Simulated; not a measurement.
# HfZrC2: rattling a relaxed structure

It was relaxed at this level from a Materials Project cell.

Method: DFT PBE, scalar-relativistic, plane waves, PAW. Cutoff 420 eV; k points 14×14×10 on the computed 4-atom cell (Γ-centred); Gaussian smearing, width 0.10 eV; no spin polarisation.

The cell below (4 atoms, space group P4/mmm (No. 123)) is relaxed within its symmetry.

```
Zr Hf C
1.0
     3.30920    0.00000    0.00000
     0.00000    3.30920    0.00000
     0.00000    0.00000    4.67967
Zr Hf C
1 1 2
Cartesian
  1.6546 1.6546 2.3398
  0.0000 0.0000 0.0000
  0.0000 0.0000 2.3398
  1.6546 1.6546 0.0000
```

For the test a repeat of it with 8 atoms (edges 3.31, 3.31, 9.36 Å) was strained at random (σ = 1.5 % a component), the atoms were moved at random (σ = 0.10 Å), and all was relaxed again on a coarse 6×6×4 mesh (in the run’s order of axes) with 0.20 eV smearing, with no symmetry imposed.

These runs have no spin–orbit coupling, which can matter for Hf.

**Question.** Is the structure stable against such a distortion?

**Answer.** It returns, within 1 meV/atom of the unmoved cell on that mesh and with the same symmetry when read at 0.1 Å. So it is stable against the distortions that fit this cell and that this random move excites. Modes that don't fit the cell aren't tested.

Wall-clock times, where recorded: PBE single point (8 atoms), 9.1 s; PBE cell relaxation (2 runs, 4 to 8 atoms), 92 s to 5 min each. They ran on one thread of Arm Neoverse V1. Launch command: `dft run input.yaml --threads 1 --pin off --max-ram 2560MiB --backend cpu --events-out ev --progress --plain --runs-dir out`. This isn't a like-for-like benchmark. The hosts were shared, and the program was a development build.
